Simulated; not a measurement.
# TaRu: equation of state with PBEsol

The system is TaRu.

```
Ta Ru
1.0
     1.65412   -2.34161    0.00000
     1.65412    2.34161    0.00000
     0.00000    0.00000    4.16242
Ta Ru
1 1
Direct
  0.50000 0.50000 0.50000
  0.00000 0.00000 0.00000
```

The cell comes from a database or a generator and needn't be the stable form of this composition.

```yaml
Program: an electronic-structure code
Task: equation of state
Functional: PBEsol
Potentials_or_basis: built-in PAW
Cutoff: 420 eV
Density_cutoff: 1680 eV
k_mesh: 10 × 10 × 7
Occupations: fermi-dirac, width 0.05 eV
Spin: no spin polarisation
```

* Equilibrium volume: 15.55 Å³/atom
* Bulk modulus at fixed shape and positions: 263 GPa
* Pressure derivative of the bulk modulus: 4.4

Energy against volume, from the lowest point:
| volume (Å³/atom) | energy (meV/atom) |
| --- | --- |
| 15.155 | 8.49 |
| 15.477 | 0.00 |
| 15.800 | 2.79 |
| 16.122 | 15.69 |
| 16.445 | 37.62 |
| 16.767 | 67.64 |
| 17.090 | 104.90 |

All runs of the series together: 14 s on 2 threads of Arm Neoverse V2 (shared host).

Caveat: the cell was scaled at fixed shape and fractional positions, which overstates the stiffness of a crystal with free parameters, most of all of layers and chains. The run has no spin-orbit coupling, so splittings on Ta are missing.
